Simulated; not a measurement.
## ³³S NMR of the central transition in Na₂SO₄

Cell: a structure deposited in the COD whose atoms were relaxed with PBE, the cell held.

```cif
data_Na2SO4
_symmetry_space_group_name_H-M 'Cmcm'
_symmetry_Int_Tables_number 63
_cell_length_a 5.5900
_cell_length_b 8.9300
_cell_length_c 6.9800
_cell_angle_alpha 90.000
_cell_angle_beta 90.000
_cell_angle_gamma 90.000
loop_
_atom_site_label
_atom_site_type_symbol
_atom_site_symmetry_multiplicity
_atom_site_Wyckoff_symbol
_atom_site_fract_x
_atom_site_fract_y
_atom_site_fract_z
Na1 Na 4 c 0.5000 0.6885 0.2500
Na3 Na 4 b 0.5000 0.0000 0.0000
S S 4 c 0.5000 0.3505 0.2500
O7 O 8 g 0.7820 0.9493 0.2500
O11 O 8 f 0.5000 0.2544 0.0764
```

One atom of each set is listed; the run and its k-mesh use a cell of 14 atoms with edges of 5.27, 5.27, 6.98 Å.

Computed with an electronic-structure code: DFT, PBE, plane waves and PAW, scalar-relativistic, 420 eV cutoff, Γ-centred 5×5×4 k-points, Fermi–Dirac smearing 0.02 eV.

³³S has I = 3/2 and Q = -69.40 mb (Pyykkö 2018); at 23.5 T its Larmor frequency is ν₀ = 76.9 MHz. Only the quadrupole interaction is simulated: positions count from each site's isotropic chemical shift, and J coupling is left out, as are shift anisotropy and dipolar coupling, which fast spinning averages.

Simulated pattern of one S site (fast magic-angle spinning, Gaussian broadening 0.02 kHz):

offset (kHz), height and a bar:
```
  -0.5987          0 
  -0.5796          2 
  -0.5604          7 ##
  -0.5413          8 ##
  -0.5222          8 ##
  -0.5031          8 ###
  -0.4839          9 ###
  -0.4648          9 ###
  -0.4457          9 ###
  -0.4266         11 ###
  -0.4074         27 ########
  -0.3883         40 ############
  -0.3692         46 ##############
  -0.3501         56 #################
  -0.3309         86 ##########################
  -0.3118         88 ##########################
  -0.2927         69 #####################
  -0.2736         63 ###################
  -0.2544         60 ##################
  -0.2353         60 ##################
  -0.2162         60 ##################
  -0.1971         63 ###################
  -0.1779         68 ####################
  -0.1588         80 ########################
  -0.1397        100 ##############################
  -0.1206         84 #########################
  -0.1015         67 ####################
  -0.0823         59 ##################
  -0.0632         54 ################
  -0.0441         36 ###########
  -0.0250          5 #
  -0.0058          0
```

(1) Which |C_Q| and η does the pattern imply?

## Answers

(1) The pattern spans 0.534 kHz before broadening and its centre of gravity is at -0.232 kHz, which fixes P_Q; the places of the horns and steps fix η. That gives P_Q = 0.845 MHz, |C_Q| = 0.832 MHz and η = 0.31. The sign of C_Q can't be read from the pattern.

Time and hardware: a run of the calculation behind this (14 atoms in its input) needed 67 s (wall time) on one thread of Arm Neoverse V1. Launch command: `dft run input.yaml --threads 1 --pin off --max-ram 2560MiB --backend cpu --events-out ev --progress --plain --runs-dir out`. The host was shared, and the program was a development build.
